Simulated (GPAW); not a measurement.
# ZrBrN (Pmmn) in GPAW: reference runs

Reference runs on ZrBrN: the cell as given.

Program: GPAW 26.7.0. These are calculated values, not measurements. Logs are shortened: lines on timing, memory, paths and dates and some standing lists are left out, and cuts for length are marked. The log counts tension as positive stress, the text compression.

**1. Starting point**

Symmetry: Pmmn, No. 59, orthorhombic system. The conventional cell has a = 3.620 Å, b = 4.119 Å, c = 9.022 Å, α = 90.00°, β = 90.00°, γ = 90.00°. Zr (site symmetry mm2) is surrounded by 4 N at 2.15 Å. Around Br (site symmetry mm2) lie 2 Zr at 2.77 Å. Around N (site symmetry mm2) lie 4 Zr at 2.15 Å.

The cell is a database's computed one.

**2. Single point, PBE**

File run.py:

```python
from ase import Atoms
from ase.dft.bandgap import bandgap
from ase.io import write
from ase.units import Bohr, GPa
from gpaw import GPAW, PW
from gpaw.elf import elf_from_dft_calculation

atoms = Atoms(['Zr', 'Zr', 'Br', 'Br', 'N', 'N'],
              cell=[[3.61973778, 0.0, 0.0],
                    [0.0, 4.11929166, 0.0],
                    [0.0, 0.0, 9.02238691]],
              scaled_positions=[[0.5, 0.0, 0.9019942],
                                [0.0, 0.5, 0.0980058],
                                [0.5, 0.5, 0.32985968],
                                [0.0, 0.0, 0.67014032],
                                [0.5, 0.5, 0.96948779],
                                [0.0, 0.0, 0.03051221]],
              pbc=True)

calc = GPAW(mode=PW(800),
            xc='PBE',
            kpts={'size': (7, 7, 3), 'gamma': True},
            occupations={'name': 'fermi-dirac', 'width': 0.05},
            nbands=43,
            convergence={'density': 1e-05, 'energy': 1e-05},
            maxiter=150,
            txt='gpaw.txt')
atoms.calc = calc
energy = atoms.get_potential_energy()
forces = atoms.get_forces()
stress = atoms.get_stress()
calc.write('gs.gpw')
write('result.traj', atoms)
print(f'Energy: {energy:.6f} eV')
print('Forces (eV/A):')
print(forces.round(4))
print('Stress (GPa):', (stress / GPa).round(3))
print('Fermi level:', round(calc.get_fermi_level(), 4), 'eV')
print(f'Gap: {bandgap(calc)[0]:.4f} eV, direct: {bandgap(calc, direct=True)[0]:.4f} eV')

# fields on the real-space grid
write('density.cube', atoms, data=calc.get_pseudo_density() * Bohr**3)
write('potential.cube', atoms, data=calc.get_electrostatic_potential())
write('elf.cube', atoms, data=elf_from_dft_calculation(calc).data)
```

Potentials or basis: GPAW PAW data sets (gpaw-data 1.2.1), pw.

Command:

```bash
OMP_NUM_THREADS=1 python run.py
```

gpaw.txt:

```text
__  _  _
 | _ |_)|_||  |
 |__||  | ||/\| - 26.7.0

Input parameters:
  mode=PW(ecut=800.0),
  convergence={'density': 1e-05, 'energy': 1e-05},
  kpts=MonkhorstPack(size=(7, 7, 3), gamma=True),
  maxiter=150,
  nbands=43,
  occupations=Occupations(name='fermi-dirac', width=0.05),
  xc=XC(name='PBE')

Diagonalizing LCAO Hamiltonian
Converting LCAO to pw mode
    .--------.
   /|        |
  / |  N     |
 *  |        |
 |  |Zr      |
 |  |        |
 |  |        |
 Br |        |
 |  |        |
 |  |  Br    |
 |  |        |
 | Zr--------.
 | /        /
 |/        /
 N--------*

Atoms  # Å, Bohr magnetons
|   | symbol |        x |        y |        z |    initial magnetic moments |
|---|--------|----------|----------|----------|-----------------------------|
| 0 |     Zr | 1.809869 | 0.000000 | 8.138141 | ( 0.0000,  0.0000,  0.0000) |
| 1 |     Zr | 0.000000 | 2.059646 | 0.884246 | ( 0.0000,  0.0000,  0.0000) |
| 2 |     Br | 1.809869 | 2.059646 | 2.976122 | ( 0.0000,  0.0000,  0.0000) |
| 3 |     Br | 0.000000 | 0.000000 | 6.046265 | ( 0.0000,  0.0000,  0.0000) |
| 4 |      N | 1.809869 | 2.059646 | 8.747094 | ( 0.0000,  0.0000,  0.0000) |
| 5 |      N | 0.000000 | 0.000000 | 0.275293 | ( 0.0000,  0.0000,  0.0000) |

Unit cell  # Å
| periodic |        x |        y |        z |  lengths |    angles |
|----------|----------|----------|----------|----------|-----------|
|      yes | 3.619738 | 0.000000 | 0.000000 | 3.619738 | 90.000000 |
|      yes | 0.000000 | 4.119292 | 0.000000 | 4.119292 | 90.000000 |
|      yes | 0.000000 | 0.000000 | 9.022387 | 9.022387 | 90.000000 |

Number of symmetries: 4
Symmetry operations  # r_c * U_cc + t_c -> r_c
|   | kind |            matrix            |
|---|------|------------------------------|
| 0 |  E   |  1, 0, 0,  0, 1, 0,  0, 0, 1 |
| 1 |  σ   |  1, 0, 0,  0,-1, 0,  0, 0, 1 |
| 2 |  σ   | -1, 0, 0,  0, 1, 0,  0, 0, 1 |
| 3 |  C2  | -1, 0, 0,  0,-1, 0,  0, 0, 1 |

BZ-sampling:
  Number of BZ points: 147
  Number of IBZ points: 32

  Monkhorst-Pack size: [7, 7, 3]
  Monkhorst-Pack shift: [0, 0, 0]

K-points  # in reciprocal-cell coordinates
|     |                                coordinates |     weight |
|-----|--------------------------------------------|------------|
|   0 | (  0.00000000,   0.00000000,   0.00000000) | 0.00680272 |
|   1 | (  0.00000000,   0.00000000,   0.33333333) | 0.01360544 |
|   2 | (  0.00000000,   0.14285714,   0.00000000) | 0.01360544 |
|   3 | (  0.00000000,   0.14285714,   0.33333333) | 0.02721088 |
|   4 | (  0.00000000,   0.28571429,   0.00000000) | 0.01360544 |
|   5 | (  0.00000000,   0.28571429,   0.33333333) | 0.02721088 |
|   6 | (  0.00000000,   0.42857143,   0.00000000) | 0.01360544 |
|   7 | (  0.00000000,   0.42857143,   0.33333333) | 0.02721088 |
|   8 | (  0.14285714,   0.00000000,   0.00000000) | 0.01360544 |
|   9 | (  0.14285714,   0.00000000,   0.33333333) | 0.02721088 |
| ... |                                            |            |
|  31 | (  0.42857143,   0.42857143,   0.33333333) | 0.05442177 |

Plane wave coefficients: 6971
Cutoff: 800.0 eV

Spin-components: 1 (collinear spins)
Bands:           43
Projectors:      32
Spin-degeneracy: 2
Datatype:        complex128

Parallelization:
  kpt:    1
  domain: 1
  band:   1

Density:
  Valence electrons: 48.0
  Components: 1
  Grid points: [24 27 60]
  Charge: 0.0  # |e|

Potential:
  Grid points: [24 27 60]

species:
  Zr:
    name:    Zirconium
    Z:       40.0
    valence: 12
    core:    28
    charge:  0.0  # [|e|]
    compensation charges:
      type: gauss
      rc: 0.40  # [Å]
      lmax: 2
    cutoffs:
      filter: 2.39  # [Å]
      core: 1.59  # [Å]
    projectors
    | kind |    occ | energy [eV] | rcut [Å] |
    |------|--------|-------------|----------|
    |   4s |  2.000 |     -54.478 |    1.323 |
    |   5s |  2.000 |      -4.438 |    1.323 |
    |   4p |  6.000 |     -32.467 |    1.334 |
    |   5p |  0.000 |      -1.470 |    1.334 |
    |   4d |  2.000 |      -3.600 |    1.244 |
    |    d |        |      23.611 |    1.244 |

    Using partial waves for Zr as LCAO basis

  Br:
    name:    Bromine
    Z:       35.0
    valence: 7
    core:    28
    charge:  0.0  # [|e|]
    compensation charges:
      type: gauss
      rc: 0.35  # [Å]
      lmax: 2
    cutoffs:
      filter: 1.98  # [Å]
      core: 2.38  # [Å]
    projectors
    | kind |    occ | energy [eV] | rcut [Å] |
    |------|--------|-------------|----------|
    |   4s |  2.000 |     -20.121 |    1.111 |
    |   4p |  5.000 |      -7.861 |    1.111 |
    |    s |        |       7.091 |    1.111 |
    |    p |        |      19.351 |    1.111 |
    |    d |        |       0.000 |    1.111 |

    Using partial waves for Br as LCAO basis

  N:
    name:    Nitrogen
    Z:       7.0
    valence: 5
    core:    2
    charge:  0.0  # [|e|]
    compensation charges:
      type: gauss
      rc: 0.18  # [Å]
      lmax: 2
    cutoffs:
      filter: 1.11  # [Å]
      core: 0.96  # [Å]
    projectors
    | kind |    occ | energy [eV] | rcut [Å] |
    |------|--------|-------------|----------|
    |   2s |  2.000 |     -18.583 |    0.603 |
    |   2p |  3.000 |      -7.089 |    0.529 |
    |    s |        |       8.629 |    0.603 |
    |    p |        |      20.123 |    0.529 |
    |    d |        |       0.000 |    0.577 |

    Using partial waves for N as LCAO basis

Reference energy: -340555.080937  # eV

eigensolver:
  PPCG
  Converge bands: occupied
  niter=2

density mixing:
  MSR1-Mixer
  Pratt-step length: 0.05
  Maximum mixing coefficient: 0.75
  Old densities: 10
  SVD Regularization: 0.005
  Good broyden scale: 1.0
  Trust region scale: 1.0
  Backstep threshold: 4.0
  History deletion threshold: 6.0
  Fourier metric: weight=20.0, sigma=0.015

occupation numbers:
  Fermi-Dirac:
    width: 0.0500  # eV

poisson solver:
  ecut: 6400.0  # eV

xc functional:
  name: PBE with 2 nearest neighbor stencil

convergence criteria:
[... 6 lines left out ...]
|iter     | |      energy | eigst |  dens |
|---------|-|-------------|-------|-------|
|iter:   1| |  -51.884688 | +0.33 |       |
|iter:   2| |  -49.686648 | -1.23 | -0.88 |
|iter:   3| |  -45.104686 | -0.52 | -0.94 |
|iter:   4| |  -44.943570 | -1.44 | -1.42 |
|iter:   5| |  -44.926807 | -2.53 | -1.66 |
|iter:   6| |  -44.923224 | -2.89 | -1.92 |
|iter:   7| |  -44.922078 | -3.86 | -2.70 |
|iter:   8| |  -44.922101 | -4.92 | -3.10 |
|iter:   9| |  -44.922107c| -5.95 | -3.79 |
|iter:  10| |  -44.922107c| -6.92 | -4.29 |
|iter:  11| |  -44.922107c| -7.54c| -4.52 |
|iter:  12| |  -44.922107c| -8.30c| -5.23c|

Converged in 12 steps
Energy contributions relative to reference atoms: (reference = -340555.080937)

Energy contributions:
  Kinetic:          39.366002
  Coulomb:         -45.972048
  Zero:              0.698984
  External:          0.000000
  Xc:              -39.015044
  Entropy:          -0.000000
  Spinorbit:         0.000000
  ----------------------------
  Free energy:     -44.922107
  Extrapolated:    -44.922107

dipole moment: (-36.601646, -41.652979, 0.000003)  # |e|*Ang

Fermi level: 4.544
Eigenvalues  # (at kpt = [0.000, 0.000, 0.000])
| band index |      eig [eV] | occ [0-2] |
|------------|---------------|-----------|
|          0 |       -44.726 |     2.000 |
|        ... |               |           |
|         16 |         1.470 |     2.000 |
|         17 |         1.488 |     2.000 |
|         18 |         2.155 |     2.000 |
|         19 |         2.158 |     2.000 |
|         20 |         2.240 |     2.000 |
|         21 |         2.511 |     2.000 |
[... 8 lines left out ...]
|         30 |         8.909 |     0.000 |
|         31 |         9.699 |     0.000 |
|        ... |               |           |
|         42 |        15.497 |     0.000 |

Gap: 1.818 eV
Transition (v -> c):
  (s=0, k=0, n=23, [0.00, 0.00, 0.00]) -> (s=0, k=0, n=24, [0.00, 0.00, 0.00])
No difference between direct/indirect transitions

Forces  # eV/Ang
|       x |       y |        z |
|---------|---------|----------|
| 0.00000 | 0.00000 |  0.13673 |  # Zr   0
| 0.00000 | 0.00000 | -0.13658 |  # Zr   1
| 0.00000 | 0.00000 |  0.03169 |  # Br   2
| 0.00000 | 0.00000 | -0.03175 |  # Br   3
| 0.00000 | 0.00000 | -0.01274 |  # N    4
| 0.00000 | 0.00000 |  0.01268 |  # N    5

Stress tensor  # eV/Ang^3
|         x |         y |         z |
|-----------|-----------|-----------|
| -0.000733 |  0.000000 |  0.000000 |
|  0.000000 | -0.000835 |  0.000000 |
|  0.000000 |  0.000000 | -0.002935 |

# Writing to gs.gpw (mode='')
```

It took 2.7 min on 1 thread of Arm Neoverse V2, shared host; peak memory 0.43 GiB.

What came out:

```
Free energy            : -44.9221 eV
Pressure               : 0.2 GPa
Largest force          : 0.137 eV/Å
Band gap on the k mesh : 1.82 eV, direct
```

Forces in eV/Å, atoms in the order of the input:
```
Zr   0.000  0.000  0.137
Zr   0.000  0.000 -0.137
Br   0.000  0.000  0.032
Br   0.000  0.000 -0.032
N    0.000  0.000 -0.013
N    0.000  0.000  0.013
```

Caveat: an odd mesh through Γ misses points on the zone boundary, where band edges often lie; this functional lacks dispersion, which binds the layers, so the pressure and a relaxed spacing across them are unreliable.
